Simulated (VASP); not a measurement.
# Ca, equation of state: which settings are enough?

Ca, Im-3m (no. 229), 1 atom in the cell. PBEsol; PAW potentials Ca_sv_GW (PBE set). VASP 6.6.1.

Wanted: equilibrium volume within 0.5 %; bulk modulus within 2.5 %.

What the run is for: choice of potentials; Accuracy asked: standard; Volumes (times the given one): 0.91, 0.94, 0.97, 1, 1.03, 1.06, 1.09.

## Potentials and cutoff

| Potentials and cutoff | Equilibrium volume (Å³/atom) | Bulk modulus (GPa) | Time (s) |
|---|---|---|---|
| Ca_sv_GW, ENCUT 450 | 40.38 | 16.17 | 123 |
| Ca_sv, ENCUT 450 | 40.52 | 15.77 | 102 |
| Ca_pv, ENCUT 450 | 40.49 | 16.38 | 101 |

Chosen: Ca_sv_GW, ENCUT 450; no other choice that stays within the tolerance saves 30 % of the time.

The chosen settings are those of the reference run.

## The input

INCAR:
```
SYSTEM = Ca
ALGO = Normal
EDIFF = 1E-7
ENCUT = 450
GGA = PS
GGA_COMPAT = .False.
ISIF = 2
ISMEAR = 1
LASPH = .True.
LCHARG = .False.
LREAL = .False.
LWAVE = .False.
NELM = 120
NSW = 0
PREC = Accurate
SIGMA = 0.1
```

KPOINTS:
```
k-points
0
Gamma
  10 10 10
```

POSCAR.step1:
```
Ca
1.0
   -2.1706767227      2.1706767227      2.1706767227
    2.1706767227     -2.1706767227      2.1706767227
    2.1706767227      2.1706767227     -2.1706767227
Ca
1
Direct
    0.0000000000      0.0000000000      0.0000000000
```

POSCAR.step2:
```
Ca
1.0
   -2.1942728835      2.1942728835      2.1942728835
    2.1942728835     -2.1942728835      2.1942728835
    2.1942728835      2.1942728835     -2.1942728835
Ca
1
Direct
    0.0000000000      0.0000000000      0.0000000000
```

POSCAR.step3:
```
Ca
1.0
   -2.2173721903      2.2173721903      2.2173721903
    2.2173721903     -2.2173721903      2.2173721903
    2.2173721903      2.2173721903     -2.2173721903
Ca
1
Direct
    0.0000000000      0.0000000000      0.0000000000
```

POSCAR.step4:
```
Ca
1.0
   -2.2400000000      2.2400000000      2.2400000000
    2.2400000000     -2.2400000000      2.2400000000
    2.2400000000      2.2400000000     -2.2400000000
Ca
1
Direct
    0.0000000000      0.0000000000      0.0000000000
```

POSCAR.step5:
```
Ca
1.0
   -2.2621796603      2.2621796603      2.2621796603
    2.2621796603     -2.2621796603      2.2621796603
    2.2621796603      2.2621796603     -2.2621796603
Ca
1
Direct
    0.0000000000      0.0000000000      0.0000000000
```

POSCAR.step6:
```
Ca
1.0
   -2.2839327222      2.2839327222      2.2839327222
    2.2839327222     -2.2839327222      2.2839327222
    2.2839327222      2.2839327222     -2.2839327222
Ca
1
Direct
    0.0000000000      0.0000000000      0.0000000000
```

POSCAR.step7:
```
Ca
1.0
   -2.3052791251      2.3052791251      2.3052791251
    2.3052791251     -2.3052791251      2.3052791251
    2.3052791251      2.3052791251     -2.3052791251
Ca
1
Direct
    0.0000000000      0.0000000000      0.0000000000
```

Commands (each step's output is kept before the next begins):
```
cat potpaw_PBE.64/Ca_sv_GW/POTCAR > POTCAR
cp POSCAR.step1 POSCAR
mpirun -np 1 vasp_std > vasp.out
cp POSCAR.step2 POSCAR
mpirun -np 1 vasp_std > vasp.out
cp POSCAR.step3 POSCAR
mpirun -np 1 vasp_std > vasp.out
cp POSCAR.step4 POSCAR
mpirun -np 1 vasp_std > vasp.out
cp POSCAR.step5 POSCAR
mpirun -np 1 vasp_std > vasp.out
cp POSCAR.step6 POSCAR
mpirun -np 1 vasp_std > vasp.out
cp POSCAR.step7 POSCAR
mpirun -np 1 vasp_std > vasp.out
```

Limits: Total energies under different potentials can't be compared; the cell and the gap can; the minimum lies near or beyond the end of the volumes run, so volume and modulus are extrapolated and a better centred series is needed.

The chosen input took VASP 6.6.1 123 s on 1 core (Intel Xeon Platinum 8259CL @ 2.50GHz (Skylake/Cascade Lake)), a shared host.
